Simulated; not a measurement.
**BaGe2: response to biaxial strain in the a-b plane**

An exercise on one series of results from a longer session: the logs are not shown, and one member is left open.

Program: an electronic-structure code. Level of theory: DFT PBEsol, scalar-relativistic, plane waves, PAW. These are calculated values, not measurements.

2 further runs of the same task are left out: 2 set aside as unsound or not needed.

## Starting point

Symmetry: I4_1/amd, No. 141, tetragonal system. The conventional cell has a = 4.718 Å, b = 4.718 Å, c = 14.610 Å, α = 90.00°, β = 90.00°, γ = 90.00°. Around Ba (site symmetry -4m2) lie 12 Ge at 3.39 to 3.55 Å. Ge (site symmetry 2mm) has 3 Ge at 2.45 to 2.65 Å in its first shell of neighbours.

Coordinates:

```cif
data_structure
_symmetry_space_group_name_H-M 'P 1'
_symmetry_Int_Tables_number 1
_cell_length_a 4.7180
_cell_length_b 4.7180
_cell_length_c 14.6102
_cell_angle_alpha 90.000
_cell_angle_beta 90.000
_cell_angle_gamma 90.000
_cell_volume 325.21
loop_
_atom_site_label
_atom_site_type_symbol
_atom_site_fract_x
_atom_site_fract_y
_atom_site_fract_z
_atom_site_occupancy
Ba1 Ba 0.00000 0.00000 0.00000 1
Ba2 Ba 0.00000 0.50000 0.25000 1
Ba3 Ba 0.50000 0.50000 0.50000 1
Ba4 Ba 0.50000 0.00000 0.75000 1
Ge1 Ge 0.00000 0.00000 0.41618 1
Ge2 Ge 0.50000 0.00000 0.16618 1
Ge3 Ge 0.50000 0.00000 0.33382 1
Ge4 Ge 0.50000 0.50000 0.08382 1
Ge5 Ge 0.50000 0.50000 0.91618 1
Ge6 Ge 0.00000 0.50000 0.66618 1
Ge7 Ge 0.00000 0.50000 0.83382 1
Ge8 Ge 0.00000 0.00000 0.58382 1
```

Set-up of the first run:

input.yaml

```yaml
crystal:
  lattice:
    - [4.7179777883, 0.0, 0.0]
    - [0.0, 4.7179777883, 0.0]
    - [0.0, 0.0, 14.6101699328]
  atoms:
    - { symbol: Ba, position: [0.0, 0.0, 0.0] }
    - { symbol: Ba, position: [0.0, 0.5, 0.25] }
    - { symbol: Ba, position: [0.5, 0.5, 0.5] }
    - { symbol: Ba, position: [0.5, 0.0, 0.75] }
    - { symbol: Ge, position: [0.0, 0.0, 0.4161830706] }
    - { symbol: Ge, position: [0.5, 0.0, 0.1661830706] }
    - { symbol: Ge, position: [0.5, 0.0, 0.3338169294] }
    - { symbol: Ge, position: [0.5, 0.5, 0.0838169294] }
    - { symbol: Ge, position: [0.5, 0.5, 0.9161830706] }
    - { symbol: Ge, position: [0.0, 0.5, 0.6661830706] }
    - { symbol: Ge, position: [0.0, 0.5, 0.8338169294] }
    - { symbol: Ge, position: [0.0, 0.0, 0.5838169294] }
basis:
  ecutwfc: 420
kpoints:
  mp_grid: { grid: [8, 8, 4] }
hamiltonian:
  xc: pbesol
scf:
  occupations: { method: gaussian, width: 0.1 }
output:
  forces: true
  stress: true
  eigenvalues: true
  write_density: true
  write_potential: true
  elf: true
  volumetric_format: npy
```

Launch:

```
$ dft run input.yaml --threads 1 --pin off --max-ram 2560MiB --backend cpu --events-out ev --progress --plain --runs-dir out
```

Steps of the session up to this table: Reference cell for the strains; Strain -1.0 %; The cell strained by +1.0 %; Strain -2.0 %; The cell strained by +2.0 %; At -3.0 %; The cell strained by +3.0 %.

One of the session's tables, all rows but one given; the rest of the session is left out.

Lengths are those of the vectors of the cell that was run; stresses in GPa:

```
strain (%)  ΔE (meV/atom)  a (Å)  b (Å)   c (Å)
      -3.0           13.3  4.576  4.576  14.898
      -2.0            5.9  4.624  4.624  14.791
      -1.0            1.5  4.671  4.671  14.693
      +0.0            0.0  4.718  4.718  14.610
      +1.0              ?      ?      ?       ?
      +2.0            5.1  4.812  4.812  14.451
      +3.0           11.7  4.860  4.860  14.381
```

Q: Estimate the row for strain (%) = +1.0 from the others.

Worked estimate for «ΔE (meV/atom)». A straight line through the neighbours (0.0, 0.0) and (2.0, 5.1) gives 0.0 + (5.1 − 0.0) × (1.0 − 0.0) / (2.0 − 0.0) = 2.5; a parabola fitted to 4 rows on both sides gives 1.2.

The run gave: ΔE (meV/atom): 1.3; a (Å): 4.765; b (Å): 4.765; c (Å): 14.526. In «ΔE (meV/atom)» the line misses by +1.2 and the parabola by -0.1.

ΔE is over the unstrained cell. Stress in GPa, positive in compression, on the Cartesian axes of the input. 

Wall-clock times: PBEsol single point (12 atoms), 92 s; PBEsol cell relaxation (7 runs, 6 to 12 atoms), 92 s to 3.5 min each. They ran on one thread of AMD EPYC 9R45 (Zen 5) or Arm Neoverse V2. This isn't a like-for-like benchmark. The hosts were shared, so the times are rough. The program was a development build.
